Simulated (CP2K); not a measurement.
Mg2Ge:

```xyz
3
Lattice="4.5099 0.0000 0.0000 2.2550 3.9057 0.0000 2.2550 1.3019 3.6823" Properties=species:S:1:pos:R:3 pbc="T T T"
Ge    0.0000    0.0000    0.0000
Mg    6.7649    3.9057    2.7618
Mg    2.2550    1.3019    0.9206
```

Base run:

| Property | Result |
| --- | --- |
| Program | CP2K 2026.2 |
| Functional | PBE |
| Potentials or basis | POTENTIAL_UZH Ge GTH-PBE-q4, Mg GTH-PBE-q10; ccGRB-D basis |
| Density cutoff | 19048 eV |
| k mesh | 7 × 7 × 7 |
| Occupations | fermi-dirac, width 0.05 eV |
| Spin | no spin polarisation |

Its results: band gap on the k mesh 0.38 eV, indirect (least direct gap 1.93 eV); pressure 2.3 GPa.

Problem. The run is repeated on the same cell with these changes: potentials or basis from POTENTIAL_UZH Ge GTH-PBE-q4, Mg GTH-PBE-q10; ccGRB-D basis to POTENTIAL_UZH Ge GTH-PBE-q4, Mg GTH-PBE-q10; TZV2P-MOLOPT-PBE-GTH basis; basis sets from Ge ccGRB-D-q4, Mg ccGRB-D-q10 to Ge TZV2P-MOLOPT-PBE-GTH-q4, Mg TZV2P-MOLOPT-PBE-GTH-q10. What comes out?

Solution. Band gap on the k mesh 0.24 eV, indirect (least direct gap 1.05 eV); pressure 1.5 GPa.

Caveats: the mesh misses the band edges, which the band path finds closer together; the basis of atomic orbitals isn't converged, which shifts pressures, moduli and gaps.

Run times: of two timed runs behind this (PBE band structure; inputs of 3 atoms), the shorter took 30 s of wall time and the longer 57 s, on one thread of Arm Neoverse V1. Launch command: `OMP_NUM_THREADS=1 cp2k.psmp -i mg2ge_bands.inp -o mg2ge_bands.out`. The hosts were shared with other jobs, which can slow a run.
